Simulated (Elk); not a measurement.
HfRu with the speed of light scaled

```xyz
2
Lattice="3.2330 0.0000 0.0000 0.0000 3.2330 0.0000 0.0000 0.0000 3.2330" Properties=species:S:1:pos:R:3 pbc="T T T"
Hf    0.0000    0.0000    0.0000
Ru    1.6165    1.6165    1.6165
```

The cell is entry 1538250 of the Crystallography Open Database, unrelaxed.

Computed with Elk 11.2.3 (with local patches); functional PBE, with spin–orbit coupling. Settings: a Γ-centred 10×10×10 k mesh, Fermi–Dirac smearing of 0.054 eV, R·Kmax = 7.5, lmax = 8, sphere radii Hf 2.60, Ru 2.42 bohr, no spin polarisation. Methods: all-electron APW+lo with Dirac cores.

Elk adds spin–orbit coupling in a second variation, which leaves splittings of heavy p states low (gaps of thallium halides came out 0.2 eV above those of Dirac's equation). Elk's basis wasn't converged run by run.

The speed of light is multiplied by the factor in the first column at a fixed cell: 100 is the non-relativistic limit, and factors under 1 make relativity stronger than in nature. Core levels are depths below the Fermi level (valence top where gapped).

```json
{"c/c0": "0.9", "Hf 4s (eV)": "530.3", "Hf 4p splitting (eV)": "76.48", "sphere electrons − Z, Hf": "?"}
{"c/c0": "1", "Hf 4s (eV)": "506.7", "Hf 4p splitting (eV)": "58.46", "sphere electrons − Z, Hf": "-1.949"}
{"c/c0": "2", "Hf 4s (eV)": "444.5", "Hf 4p splitting (eV)": "12.36", "sphere electrons − Z, Hf": "-1.933"}
{"c/c0": "3", "Hf 4s (eV)": "434.8", "Hf 4p splitting (eV)": "5.34", "sphere electrons − Z, Hf": "-1.926"}
{"c/c0": "100", "Hf 4s (eV)": "427.3", "Hf 4p splitting (eV)": "0.00", "sphere electrons − Z, Hf": "-1.920"}
```

(1) Fill in "sphere electrons − Z, Hf" for the row "0.9".

(2) How does the Hf 4p splitting scale with c?

## Answers

(1) -1.948.

(2) From c/c0 = 0.9 to 3 it falls from 76.48 to 5.34 eV, a power of c^-2.21. First-order theory gives c^−2; the excess comes from higher orders in (Z/c)², which pull the p1/2 state in.

Timing: 5 timed runs behind this (inputs of 2 atoms) needed 7.9 to 11 min of wall time each (median 8.6 min), on one thread of Intel Xeon Platinum 8259CL (Skylake/Cascade Lake). Launch command: `OMP_NUM_THREADS=1 elk`. The hosts were shared, so the times are rough.
